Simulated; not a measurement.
TaO$_{2}$: moving Ta off its site

TaO$_{2}$, P4_2/mnm, a = 4.951 Å, c = 2.851 Å. The structure is a Materials Project entry; whether it is the stable form wasn't checked. The program: PBEsol, PAW, 420 eV, Γ-centred 10×10×16 mesh on 6 atoms, Gaussian smearing 0.15 eV; no spin polarisation.

```
CELL_PARAMETERS angstrom
4.95094 0.00000 0.00000
0.00000 4.95094 0.00000
0.00000 0.00000 2.85082
ATOMIC_POSITIONS crystal
Ta 0.00000 0.00000 0.50000
Ta 0.50000 0.50000 0.00000
O 0.71344 0.28656 0.50000
O 0.28656 0.71344 0.50000
O 0.21344 0.21344 0.00000
O 0.78656 0.78656 0.00000
```

Atom 1 (Ta) moves by x along the unit vector (0.000, 0.000, 1.000), with its periodic images; all else is held. y is the free energy of the cell over the start, F the force along the path summed over the moved atoms. Symmetry makes y even in x.

```
 x (Å) y (meV) F (eV/Å)
-0.600        ?         ?
-0.200    217.5      2.24
 0.000      0.0      0.00
 0.300    505.3     -3.55
 0.400    936.9     -5.13
 0.500   1542.0     -7.03
```

Q: Fit y = c2 x² + c4 x⁴ to the energies of the other rows, give the force constant, and predict energy and force of the missing row.

A: Least squares on the rows shown. y = 5301.2 x² + 3466.9 x⁴. The force constant is 2 c2 = 10.6 eV/Å² (for all images moving together, not for a lone atom). The force −dy/dx at the missing row is 9.36 eV/Å (computed 9.23). At x = -0.600 the fit asked for gives 2357.7 meV. The run gave 2352.4 meV, so the fit is 5.3 meV too high, a small miss on the scale of the series.

Spin–orbit coupling is left out, which can shift energies with elements as heavy as these.

The energy rises steeply on either side of the starting site, with no sign of an off-centre minimum along this path. As Ta moves along the chain axis, it closes in on the oxygens of one shared octahedral edge and retreats from those of the opposite edge. Short-range repulsion on the compressed side outweighs the bonding gained there, which probably also explains the positive quartic term. Empty d shells favour off-centring through mixing with O 2p states; tetravalent Ta keeps a d electron in the t2g-derived levels, which may weaken that drive. The fit slightly overshoots both energy and force at the withheld point, which lies beyond the fitted range, suggesting a small softening from higher-order terms.

Because every Ta in the displaced chain moves together, the Ta–Ta spacings within it stay fixed. The stiff well therefore reflects the chain's position against its surroundings and says nothing about metal–metal pairing, the distortion familiar from related rutile oxides with a single d electron.

Time and hardware: 6 of the runs behind this (PBEsol single point; inputs of 6 atoms) needed 2.8 to 31 s of wall time each (median 23 s), on 1 to 2 threads of AMD EPYC 9R45 (Zen 5) or Intel Xeon 6975P-C (Granite Rapids). Launch command of the longest: `dft run input.yaml --threads 1 --pin off --max-ram 2560MiB --backend cpu --events-out ev --progress --plain --runs-dir out`. The hosts were shared with other jobs. The program was a development build.
